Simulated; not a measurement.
**Does AlGaAs2 in R3m form from AlAs and GaAs?**

Plane-wave DFT with scalar-relativistic PAW potentials, cutoff 500 eV, Γ-centred meshes chosen by cell and gap, Gaussian smearing with energies taken to zero width. Every cell was relaxed (cell and atoms) in a run of its own, within the symmetry of its start. Functional: r2SCAN.

The ternary relaxed to R3m, 4 atoms in the computed cell, a = 4.012 Å, c = 19.651 Å; sites (symmetry × multiplicity) Al 3m × 3, Ga 3m × 3, As 3m × 3 + 3m × 3.

Total energies hold large constants for each element; a whole number of eV per atom of each element is taken off below, which cancels in a balanced reaction.

```csv
compound,lowest structure computed,structures tried,V (Å³/atom),gap on mesh (eV),"E (eV per formula unit, common shift removed)"
AlGaAs2,R3m,3,22.82,1.34,-1.9898
AlAs,F-43m,4,22.88,1.81,-1.2435
GaAs,F-43m,3,22.74,0.96,-0.7544
```

Balance the reaction and work out its energy at 0 K.

The balance is AlAs + GaAs → AlGaAs2. ΔE = 0.008 eV per formula unit, 2.0 meV/atom, and the volume changes by 0.1 %. This form of the ternary lies above these binaries, so at 0 K it is at best metastable, by at least this much: a few tens of meV per atom are within reach of entropy at synthesis temperatures (k_BT is 86 meV at 1000 K), though mixing entropy favours a disordered solid solution, not this ordered cell. Against the elements it is bound by 0.54 eV/atom, many times the size of this reaction energy: the binaries together are bound more strongly still, and stability is decided by the small difference. A lower form of a binary that wasn't tried would raise the value, and a lower form of the ternary would lower it.

Cost: 6 timed runs behind this took 3.3 s to 2.3 min of wall time each (median 26 s), on 1 to 8 threads of various Intel Xeon processors (where recorded). Launch command of the longest: `dft run input.yaml --threads 1 --pin off --max-ram 2560MiB --backend cpu --events-out ev --progress --plain --runs-dir out`. Some hosts were shared, so the times are rough. The program was a development build.
